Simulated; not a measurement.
NbSb₂: energy above given cell and pressure against volume ratio

All results are calculated. Plane-wave density functional theory, PAW datasets, Gaussian smearing 0.05 eV: equation of state, the given cell scaled in volume with shape and atoms relaxed at each volume.

The cell before it is scaled or strained (space group C2/m, No. 12):
```
cell vectors (Å)
   5.1409    -1.8397    -0.0099
   5.1409     1.8397    -0.0099
  -4.2011     0.0000     7.2752
atoms (fractions of the cell vectors)
Nb  0.15180  0.15180  0.19070
Nb  0.84820  0.84820  0.80930
Sb  0.40460  0.40460  0.10930
Sb  0.59540  0.59540  0.89070
Sb  0.85110  0.85110  0.46430
Sb  0.14890  0.14890  0.53570
```

Settings of every row: paw set soft_2; functional r2SCAN; spin treatment none; moment partition spheres; spin axis none; wave cutoff 500 eV; k mesh 8x8x4; symmetry use detected.

Atom hubbard u: 0 on all atoms.

```csv
row,volume ratio,V (Å³/atom),energy above given cell (meV per atom),pressure (GPa)
1,0.96,21.994,12.51,4.537
2,0.98,22.452,?,?
3,1,22.91,0,0
4,1.02,23.368,2.8,-1.919
5,1.04,23.827,10.78,-3.634
6,1.07,24.514,31.29,-5.87
```

Question: what energy above given cell and pressure should row 2 give?

Worked fit of energy above given cell. Take u = (V_r/V)^(2/3) − 1 with V_r = 23.368 Å³ an atom, which is twice the finite (Eulerian) strain; such expansions in the strain, on which the Birch-Murnaghan equation of state is built, carry the rest volume and the bulk modulus. The shown rows have u = 0.04123, 0.01328, 0, -0.01288, -0.03141. Least squares give energy above given cell = 2.782 − 413.81 × u + 15749.3 × u² meV per atom; a straight line predicts inner rows, each left out in turn, worse (root mean square 10 against 0.081 meV per atom). The rows lie off it by 0.02, -0.06, 0.02, 0.06, -0.03 (root mean square 0.042 meV per atom). Its lowest point lies at u = 0.0131, or V = 22.91 Å³ an atom, and the curvature there gives the bulk modulus with shape and atoms relaxed, B = (4/9)(1 + u)² E″(u)/V = 100 GPa. The withheld row has u = 0.02702, so the fit gives 2.782 − 413.81 × (0.02702) + 15749.3 × (0.02702)² = 3.10 meV per atom.

The calculation gave 3.01 meV per atom. The fit lies 0.09 meV per atom (3 % of the value, 0.29 % of the column's range) above it; its largest miss of a shown row is 0.06 meV per atom.

Worked fit of pressure. Take u = (V_r/V)^(2/3) − 1 with V_r = 23.368 Å³ an atom, which is twice the finite (Eulerian) strain; such expansions in the strain, on which the Birch-Murnaghan equation of state is built, carry the rest volume and the bulk modulus. The shown rows have u = 0.04123, 0.01328, 0, -0.01288, -0.03141. Least squares give pressure = −1.9182 + 139.062 × u + 423.94 × u² GPa; a straight line predicts inner rows, each left out in turn, worse (root mean square 0.27 against 0.0054 GPa). The rows lie off it by 0.001, -0.003, -0.001, 0.005, -0.002 (root mean square 0.0028 GPa). The pressure vanishes at u = 0.0133, or V = 22.91 Å³ an atom, and there the bulk modulus with shape and atoms relaxed is B = −V dP/dV = (2/3)(1 + u) dP/du = 102 GPa. The withheld row has u = 0.02702, so the fit gives −1.9182 + 139.062 × (0.02702) + 423.94 × (0.02702)² = 2.149 GPa.

The calculation gave 2.142 GPa. The fit lies 0.007 GPa (0.067 % of the column's range) above it; its largest miss of a shown row is 0.005 GPa.

Wall times with 6 atoms in the input, where recorded: r2SCAN fixed-volume relaxation (5 runs), 33 to 41 s each; r2SCAN single point, 46 s. They ran on 4 threads of Intel Xeon 6975P-C (Granite Rapids). Launch command: `dft run input.yaml --threads 4 --pin off --max-ram 7168MiB --backend cpu --events-out ev --progress --plain --runs-dir out`. The times give a sense of scale, and aren't a controlled comparison. The hosts were shared, and the program was a development build.
